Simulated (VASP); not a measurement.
The system is SiC (Moissanite 3C).

```
CELL_PARAMETERS angstrom
0.00000 2.17900 2.17900
2.17900 0.00000 2.17900
2.17900 2.17900 0.00000
ATOMIC_POSITIONS crystal
Si 0.00000 0.00000 0.00000
C 0.75000 0.75000 0.75000
```

| Property | Result |
| --- | --- |
| Program | VASP 6.6.1 |
| Task | relaxation of cell and atoms |
| Functional | RPBE |
| Dispersion | D4 |
| Potentials or basis | VASP PAW PBE potentials, release 64 (Si, C) |
| Cutoff | 600 eV |
| k mesh | 10 × 10 × 10 |
| Occupations | fermi-dirac, width 0.05 eV |
| Spin | no spin polarisation |

At the start: pressure -4.2 GPa; volume 10.35 Å³/atom.

Question: How do energy, volume and symmetry change on relaxing?

Answer: Over 3 steps the energy falls by 2.8 meV/atom and the volume is 10.14 Å³/atom (-2.0 %); space group F-43m (No. 216, to 0.05 Å).

The path:
```
step  energy change (eV)  largest force (eV/Å)  pressure (GPa)  volume (Å³)
   1              0.0000                0.0000           -4.19        20.69
   2              0.0001                0.0000            4.61        19.89
   3             -0.0055                0.0000            0.05        20.29
```

Final structure:
```yaml
crystal:
  lattice:
    - [0.00000, 2.16465, 2.16465]
    - [2.16465, 0.00000, 2.16465]
    - [2.16465, 2.16465, 0.00000]
  atoms:
    - { symbol: Si, position: [0.00000, 0.00000, 0.00000] }
    - { symbol: C, position: [0.75000, 0.75000, 0.75000] }
```

Caveat: the PAW data sets were made with another functional, which shifts forces and pressure a little.

Run time: the RPBE+D4 cell relaxation behind this (2 atoms in its input) took 28 s on one MPI rank of Intel Xeon Platinum 8259CL (Skylake/Cascade Lake). Command: `mpirun -np 1 vasp_std > vasp.out`. The host was shared with other jobs.
